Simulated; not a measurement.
**Li₂CO₃: gradients before and after relaxing the atoms**

Start: an entry of the Crystallography Open Database (COD).

Space group C2/c (No. 15); a = 8.3588, b = 4.9738, c = 6.1938 Å, β = 114.79°.

| site | Wyckoff | site symmetry | x | y | z |
| --- | --- | --- | --- | --- | --- |
| Li | 8f | 1 | 0.6968 | 0.9454 | 0.8334 |
| C | 4e | 2 | 0.5000 | 0.5665 | 0.2500 |
| O7 | 4e | 2 | 0.5000 | 0.8213 | 0.2500 |
| O9 | 8f | 1 | 0.1463 | 0.9369 | 0.3133 |

One atom of each set is listed; the run and its k-mesh use a cell of 12 atoms with edges of 4.86, 4.86, 6.19 Å.

Method: Kohn–Sham DFT, PBE, plane waves and PAW, scalar-relativistic, 420 eV cutoff, Γ-centred 6×6×4 k-points, Fermi–Dirac smearing 0.02 eV.

The largest force at the start is 0.98 eV/Å. Relaxing the ions at fixed cell moves them by 0.016 Å at most (atom 7, O) and 0.010 Å rms. End positions:

Li (0.6973, 0.9461, 0.8346)
C (0.5000, 0.5671, 0.2500)
O7 (0.5000, 0.8245, 0.2500)
O9 (0.1474, 0.9359, 0.3132)

```json
{"site": "Li", "moved (Å)": "0.008", "first shell before": "4 O at 1.90–2.03 Å", "first shell after": "4 O at 1.89–2.02 Å", "V_zz before (10²¹ V/m²)": "0.089", "η before": "0.75"}
{"site": "C", "moved (Å)": "0.003", "first shell before": "3 O at 1.27–1.29 Å", "first shell after": "3 O at 1.28–1.30 Å", "V_zz before (10²¹ V/m²)": "2.68", "η before": "0.14"}
{"site": "O7", "moved (Å)": "0.016", "first shell before": "1 C at 1.27 Å, 2 Li at 1.90 Å", "first shell after": "1 C at 1.28 Å, 2 Li at 1.89 Å", "V_zz before (10²¹ V/m²)": "-11.81", "η before": "0.94"}
{"site": "O9", "moved (Å)": "0.011", "first shell before": "1 C at 1.29 Å, 3 Li at 1.94–2.03 Å", "first shell after": "1 C at 1.30 Å, 3 Li at 1.94–2.02 Å", "V_zz before (10²¹ V/m²)": "12.19", "η before": "0.91"}
```

Problem. How do the gradients change?

Solution. 

```csv
site,V_zz after,η after,change of V_zz
Li,0.084,0.77,0.00
C,2.64,0.14,-0.04
O7,-11.95,0.97,-0.14
O9,12.51,0.88,+0.32
```

The largest change of V_zz is on O9, from 12.19 to 12.51. In per cent, |V_zz| changes by -2 on C, +1 to +3 on O (all sites that start above 0.5).

With these PAW files V_zz is typically within 2 to 3 % of all-electron values, but misses above 10 % occur on Li.
Before: At this cell the principal stresses reach 6 GPa in size with PBE, which can matter for small gradients.

Cost: of two timed runs behind this (inputs of 12 atoms), the shorter took 21 s of wall time and the longer 47 s, on one thread of Arm Neoverse V2. Launch command: `dft run input.yaml --threads 1 --pin off --max-ram 2560MiB --backend cpu --events-out ev --progress --plain --runs-dir out`. The hosts were shared, and the program was a development build.
